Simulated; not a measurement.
A crystal relaxed with r2SCAN+rVV10 has space group P6_3/mmc (No. 194) and a = 3.539 Å, c = 14.206 Å.

```csv
atom,site,x,y,z
Xx,4f,0.3333,0.6667,0.8767
W,2c,0.3333,0.6667,0.2500
```

With r2SCAN the valence top lies at K and the conduction bottom at K–Γ (0.42 of the way from K), 0.98 eV higher; the smallest vertical gap, at K, is 1.07 eV. With HSE06 the valence top lies at K and the conduction bottom at K–Γ (0.42 of the way from K), 1.25 eV higher; the smallest vertical gap, at K, is 1.37 eV. Meshes: r2SCAN 12×12×2, HSE06 6×6×2. r2SCAN's ε∞ is 17.6 along x and y, 8.2 along z.

**Question.** Which element is Xx?
A. S
B. Te
C. Se
D. O

**Answer.** B. Xx is Te: WTe₂ (P6_3/mmc) from a database of computed structures. Te is surrounded by 3 W at 2.72 Å; W is surrounded by 6 Te at 2.72 Å.

The values are computed, spin-unpolarised, and not measurements.

Spin-orbit coupling is left out, which matters wherever the heavy atoms make up the band edges.

Where an edge lies off the special points, it is a point of the mesh or the k point where a search put PBE's edge or least direct gap, reused for the other functionals, whose own edges may lie a little apart.

The meshes of the hybrids are coarse, so their gaps aren't converged to the digits shown.

Run times: 8 timed runs behind this (inputs of 6 atoms) needed 3.9 s to 3.3 min of wall time each (median 39 s), on 4 threads of Arm Neoverse V2. For example: PBE band structure, 6.9 s; r2SCAN single point, 8.1 s; r2SCAN+rVV10 relaxation, 48 s; HSE06 single point, 1.7 min. Each time covers all that its run computed. The hosts were shared with other jobs. The program was a development build.
